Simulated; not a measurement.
**Spin-resolved density of states of KCrO2 (R-3m)**

Geometry: a structure as deposited in COD; nothing is relaxed.

Settings: PBE, 13×13×13 k mesh, Fermi–Dirac smearing of 0.05 eV. LAPW is all-electron LAPW. Site moments are integrated in spheres about the atoms.

The input and its command:

```yaml
crystal:
  lattice:
    - [1.522125, 0.8787992785, 5.9640666667]
    - [-1.522125, 0.8787992785, 5.9640666667]
    - [0.0, -1.757598557, 5.9640666667]
  atoms:
    - { symbol: K, position: [0.0, 0.0, 0.0] }
    - { symbol: Cr, position: [0.5, 0.5, 0.5], spin: 2.4 }
    - { symbol: O, position: [0.2241, 0.2241, 0.2241] }
    - { symbol: O, position: [0.7759, 0.7759, 0.7759] }
magnetization:
  spin_polarized: true
kpoints:
  mp_grid: { grid: [13, 13, 13] }
scf:
  occupations: { method: fermi_dirac, width: 0.05 }
  lower_state_search: "off"
hamiltonian:
  xc: pbe
  pseudopotentials: { kind: all_electron, lapw: { basis_error: 0.001 } }
output:
  forces: true
  stress: true
  eigenvalues: false
  populations: true
  dos: { projected: true, de: 0.1, e_range: [-8, 5] }
```

Command: `dft run input.yaml --threads 2 --pin off --max-ram 6144MiB --backend cpu --events-out ev --progress --plain --runs-dir out`

Problem. Give the density of states by spin, smoothed by a Gaussian of 0.15 eV.

Solution. 
```json
{"E − E_F (eV)": "-7.00", "majority (states/eV/cell)": "0.52", "minority (states/eV/cell)": "0.02"}
{"E − E_F (eV)": "-6.75", "majority (states/eV/cell)": "0.90", "minority (states/eV/cell)": "0.20"}
{"E − E_F (eV)": "-6.50", "majority (states/eV/cell)": "1.38", "minority (states/eV/cell)": "0.58"}
{"E − E_F (eV)": "-6.25", "majority (states/eV/cell)": "2.05", "minority (states/eV/cell)": "1.06"}
{"E − E_F (eV)": "-6.00", "majority (states/eV/cell)": "2.21", "minority (states/eV/cell)": "1.77"}
{"E − E_F (eV)": "-5.75", "majority (states/eV/cell)": "1.19", "minority (states/eV/cell)": "2.64"}
{"E − E_F (eV)": "-5.50", "majority (states/eV/cell)": "1.47", "minority (states/eV/cell)": "1.60"}
{"E − E_F (eV)": "-5.25", "majority (states/eV/cell)": "2.31", "minority (states/eV/cell)": "1.06"}
{"E − E_F (eV)": "-5.00", "majority (states/eV/cell)": "2.15", "minority (states/eV/cell)": "2.01"}
{"E − E_F (eV)": "-4.75", "majority (states/eV/cell)": "1.52", "minority (states/eV/cell)": "2.35"}
{"E − E_F (eV)": "-4.50", "majority (states/eV/cell)": "1.37", "minority (states/eV/cell)": "2.04"}
{"E − E_F (eV)": "-4.25", "majority (states/eV/cell)": "1.46", "minority (states/eV/cell)": "1.78"}
{"E − E_F (eV)": "-4.00", "majority (states/eV/cell)": "1.52", "minority (states/eV/cell)": "1.76"}
{"E − E_F (eV)": "-3.75", "majority (states/eV/cell)": "1.28", "minority (states/eV/cell)": "1.65"}
{"E − E_F (eV)": "-3.50", "majority (states/eV/cell)": "1.08", "minority (states/eV/cell)": "1.41"}
{"E − E_F (eV)": "-3.25", "majority (states/eV/cell)": "1.05", "minority (states/eV/cell)": "1.35"}
{"E − E_F (eV)": "-3.00", "majority (states/eV/cell)": "0.35", "minority (states/eV/cell)": "0.66"}
{"E − E_F (eV)": "-2.75", "majority (states/eV/cell)": "0.02", "minority (states/eV/cell)": "0.05"}
{"E − E_F (eV)": "-2.50", "majority (states/eV/cell)": "0.00", "minority (states/eV/cell)": "0.00"}
{"E − E_F (eV)": "-2.25", "majority (states/eV/cell)": "0.00", "minority (states/eV/cell)": "0.00"}
{"E − E_F (eV)": "-2.00", "majority (states/eV/cell)": "0.21", "minority (states/eV/cell)": "0.00"}
{"E − E_F (eV)": "-1.75", "majority (states/eV/cell)": "1.73", "minority (states/eV/cell)": "0.00"}
{"E − E_F (eV)": "-1.50", "majority (states/eV/cell)": "2.26", "minority (states/eV/cell)": "0.00"}
{"E − E_F (eV)": "-1.25", "majority (states/eV/cell)": "1.82", "minority (states/eV/cell)": "0.00"}
{"E − E_F (eV)": "-1.00", "majority (states/eV/cell)": "3.36", "minority (states/eV/cell)": "0.00"}
{"E − E_F (eV)": "-0.75", "majority (states/eV/cell)": "2.28", "minority (states/eV/cell)": "0.00"}
{"E − E_F (eV)": "-0.50", "majority (states/eV/cell)": "0.33", "minority (states/eV/cell)": "0.00"}
{"E − E_F (eV)": "-0.25", "majority (states/eV/cell)": "0.01", "minority (states/eV/cell)": "0.00"}
{"E − E_F (eV)": "0.00", "majority (states/eV/cell)": "0.00", "minority (states/eV/cell)": "0.00"}
{"E − E_F (eV)": "0.25", "majority (states/eV/cell)": "0.00", "minority (states/eV/cell)": "0.00"}
{"E − E_F (eV)": "0.50", "majority (states/eV/cell)": "0.00", "minority (states/eV/cell)": "0.07"}
{"E − E_F (eV)": "0.75", "majority (states/eV/cell)": "0.00", "minority (states/eV/cell)": "0.34"}
{"E − E_F (eV)": "1.00", "majority (states/eV/cell)": "0.12", "minority (states/eV/cell)": "0.88"}
{"E − E_F (eV)": "1.25", "majority (states/eV/cell)": "1.14", "minority (states/eV/cell)": "1.72"}
{"E − E_F (eV)": "1.50", "majority (states/eV/cell)": "2.69", "minority (states/eV/cell)": "1.37"}
{"E − E_F (eV)": "1.75", "majority (states/eV/cell)": "2.62", "minority (states/eV/cell)": "1.09"}
{"E − E_F (eV)": "2.00", "majority (states/eV/cell)": "1.31", "minority (states/eV/cell)": "3.01"}
{"E − E_F (eV)": "2.25", "majority (states/eV/cell)": "0.14", "minority (states/eV/cell)": "3.24"}
{"E − E_F (eV)": "2.50", "majority (states/eV/cell)": "0.10", "minority (states/eV/cell)": "1.12"}
{"E − E_F (eV)": "2.75", "majority (states/eV/cell)": "0.30", "minority (states/eV/cell)": "2.13"}
{"E − E_F (eV)": "3.00", "majority (states/eV/cell)": "0.50", "minority (states/eV/cell)": "3.15"}
{"E − E_F (eV)": "3.25", "majority (states/eV/cell)": "0.60", "minority (states/eV/cell)": "2.37"}
{"E − E_F (eV)": "3.50", "majority (states/eV/cell)": "0.71", "minority (states/eV/cell)": "1.03"}
{"E − E_F (eV)": "3.75", "majority (states/eV/cell)": "0.62", "minority (states/eV/cell)": "0.80"}
{"E − E_F (eV)": "4.00", "majority (states/eV/cell)": "0.53", "minority (states/eV/cell)": "0.67"}
{"E − E_F (eV)": "4.25", "majority (states/eV/cell)": "0.37", "minority (states/eV/cell)": "0.53"}
{"E − E_F (eV)": "4.50", "majority (states/eV/cell)": "0.20", "minority (states/eV/cell)": "0.31"}
```
Site moments (μB): K1 0.00, Cr2 2.69, O3 0.02, O4 0.02. Cell moment 3.00 μB.

Löwdin populations of d and f shells (filled inner shells left out):

```
 shell    up  down
Cr2 3d  3.64  0.80
```

The runs typed with the search for lower states off end where their start leads. These are results for the start and cell typed. The real compound can order otherwise, in a larger cell, or not at all, since semilocal functionals without spin fluctuations often overstate magnetism; near a collapse of the moment, mesh and smearing move it by tens of per cent.

Run time: the run behind this (4 atoms in its input) took 4.9 min of wall time on 2 threads of Arm Neoverse N1, with a peak memory of 2.3 GiB. The host was shared, so the time is rough. The program was a development build.
